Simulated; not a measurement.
# Sr2HN: a line through a two-coordinate scan

The task here is to estimate one member of a computed series from the others.

Computed with an electronic-structure code (DFT PBE, scalar-relativistic, plane waves, PAW, unless a step's input says otherwise).

1 further run of the same task is left out (set aside as unsound or not needed).

### The system as given

It takes space group R-3m (No. 166, trigonal). The conventional cell has a = 3.819 Å, b = 3.819 Å, c = 19.040 Å, α = 90.00°, β = 90.00°, γ = 120.00°. Around Sr (site symmetry 3m) lie 3 N at 2.59 Å and 3 H at 2.85 Å. Around H (site symmetry -3m) lie 6 Sr at 2.85 Å. N (site symmetry -3m) is surrounded by 6 Sr at 2.59 Å.

Coordinates:

```cif
data_structure
_symmetry_space_group_name_H-M 'R-3m:H'
_symmetry_Int_Tables_number 166
_cell_length_a 3.8188
_cell_length_b 3.8188
_cell_length_c 19.0405
_cell_angle_alpha 90.000
_cell_angle_beta 90.000
_cell_angle_gamma 120.000
_cell_volume 240.47
loop_
_atom_site_label
_atom_site_type_symbol
_atom_site_symmetry_multiplicity
_atom_site_Wyckoff_symbol
_atom_site_fract_x
_atom_site_fract_y
_atom_site_fract_z
_atom_site_occupancy
Sr1 Sr 6 c 0.00000 0.00000 0.76155 1
H1 H 3 a 0.00000 0.00000 0.00000 1
N1 N 3 b 0.66667 0.33333 0.83333 1
```

It goes back to an entry of the Materials Project, which need not be the stable form.

It is the result of an earlier relaxation at this level (volume 20.04 Å³/atom; gap on the mesh: 1.91 eV).

### What is varied

The energy is mapped over two homogeneous strains (x along [1 0 0], y along [1 2 0], z along [0 0 1] of the conventional cell).

The axes are (1) strain +e along x and -e along y: 5 values from −15.0 %; (2) strain +e along z and -e/2 along x and y: 5 values from −15.0 %.

Nothing else is relaxed (fractional coordinates fixed). Energies count from the relaxed crystal. Points are written as (first, second).

The first run:

Contents of input.yaml:

```yaml
crystal:
  lattice:
    - [1.9093961547, 1.2677489415, 5.3947948417]
    - [-1.9093961547, 1.2677489415, 5.3947948417]
    - [0.0, -2.535497883, 5.3947948417]
  atoms:
    - { symbol: Sr, position: [0.7615542329, 0.7615542329, 0.7615542329] }
    - { symbol: Sr, position: [0.2384457671, 0.2384457671, 0.2384457671] }
    - { symbol: H, position: [0.0, 0.0, 0.0] }
    - { symbol: "N", position: [0.5, 0.5, 0.5] }
basis:
  ecutwfc: 520.0
kpoints:
  mp_grid: { grid: [9, 9, 9] }
hamiltonian:
  xc: pbe
scf:
  occupations: { method: gaussian, width: 0.05 }
output:
  forces: true
  stress: true
  eigenvalues: true
```

On the command line:

```console
$ dft run input.yaml --threads 1 --pin off --max-ram 2048MiB --backend cpu --events-out ev --progress --plain --runs-dir out
```

Steps of the session up to this table: Point (−7.5 %, −15.0 %); The run at (−7.5 %, −7.5 %); The run at (−7.5 %, 0.0 %); Point (−7.5 %, 7.5 %); The run at (−7.5 %, 15.0 %).

One of the session's tables, all rows but one given; the rest of the session is left out.

| strain +e along z and -e/2 along x and y (%) | energy (meV/atom) | slope (meV/atom per %) | pressure (GPa) | band gap on the k-mesh (eV) | largest force on an atom (eV/Å) |
| --- | --- | --- | --- | --- | --- |
| −15.0 | 163 | −11.9 | −0.06 | 1.81 | 0.82 |
| −7.5 | 87 | −7.7 | 0.40 | 1.62 | 0.51 |
| 0.0 | ? | ? | ? | ? | ? |
| 7.5 | 107 | 12.6 | 0.68 | 0.85 | 0.58 |
| 15.0 | 254 | 26.9 | 0.88 | 0.14 | 1.23 |

Estimate the missing values for strain +e along z and -e/2 along x and y (%) = 0.0.

Worked estimate for «energy (meV/atom)». A straight line through the neighbours (−7.5, 87) and (7.5, 107) gives 87 + (107 − 87) × (0.0 − −7.5) / (7.5 − −7.5) = 97; a parabola fitted to 4 rows on both sides gives 60.

**Answer.** energy (meV/atom): 58; slope (meV/atom per %): 0.8; pressure (GPa): 0.59; band gap on the k-mesh (eV): 1.24; largest force on an atom (eV/Å): 0.08. In «energy (meV/atom)» the line misses by +39 and the parabola by +2.

Energies count from the relaxed crystal. Slopes come from the forces (and the stress, where the cell changes), not from differences of energies.

What this shows: Along the line the energy is lowest at 0.0 %, 58 meV/atom from the zero. Energies and slopes round the minimum, fitted together, put the minimum at −0.60 %, with a curvature of about 1.3 meV/atom per %². Divided by the reference volume, that is a stiffness of about 110 GPa for this pattern of strain, with the ions clamped. The well is lopsided: two grid steps out, the energy rises by 105 meV/atom towards smaller values and 196 meV/atom towards larger ones. The highest point computed, at 15.0 %, lies 196 meV/atom above the lowest. This is one cut through a surface in two coordinates; the map's lowest point lies off it. The gap on the mesh closes on part of the grid.

Limits of these values: These are semilocal Kohn-Sham gaps, which aren't the measured quantity.

Cost: 7 timed runs behind this (inputs of 4 atoms) took 18 s to 7.4 min of wall time each (median 21 s), on one thread of Intel Xeon Platinum 8259CL (Skylake/Cascade Lake). Among them: PBE single point (5 runs), 18 to 22 s each; PBE cell relaxation, 59 s. The times give a sense of scale, and aren't a controlled comparison. The hosts were shared with other jobs. The program was a development build.
